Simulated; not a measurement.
A run of the program is set up as follows.

input.yaml

```yaml
crystal:
  lattice:
    - [2.864, 0.0, 0.0]
    - [0.0, 2.864, 0.0]
    - [0.0, 0.0, 3.51]
  atoms:
    - { symbol: Pt, position: [0.0, 0.0, 0.0] }
    - { symbol: Zn, position: [0.5, 0.5, 0.5] }
kpoints:
  mp_grid: { grid: [9, 9, 8] }
scf:
  occupations: { method: fermi_dirac, width: 0.05 }
hamiltonian:
  xc: pbesol
  pseudopotentials: { kind: all_electron, lapw: { basis_error: 0.001 } }
output:
  forces: true
  stress: true
relax:
  f_tol: 0.005
  max_steps: 60
  cell: { p_target: 10.0 }
```

Potentials or basis: all-electron LAPW, scalar-relativistic.

The run is started by

```sh
$ dft run input.yaml --threads 1 --pin off --max-ram 3072MiB --backend cpu --events-out ev --progress --plain --runs-dir out
```

Problem. Estimate the relaxed cell.

Solution. a = 2.807 Å, b = 2.807 Å, c = 3.389 Å, α = 90.00°, β = 90.00°, γ = 90.00°.

Problem. Predict the space group after relaxing (to 0.05 Å).

Solution. P4/mmm (No. 123).

The path:
```tsv
step	energy change (eV)	largest force (eV/Å)	volume (Å³)
1	0.0000	0.0000	28.79
2	0.1919	0.0000	25.21
3	0.0061	0.0000	26.95
4	0.0170	0.0000	26.74
5	0.0193	0.0000	26.70
6	0.0193	0.0000	26.70
```

Spin-orbit coupling is left out, which matters for the levels of Pt.

Timing: the PBEsol cell relaxation behind this (2 atoms in its input) took 88 s of wall time on one thread of Arm Neoverse V2, with a peak memory of 0.46 GiB. The host was shared, so the time is rough. The program was a development build.
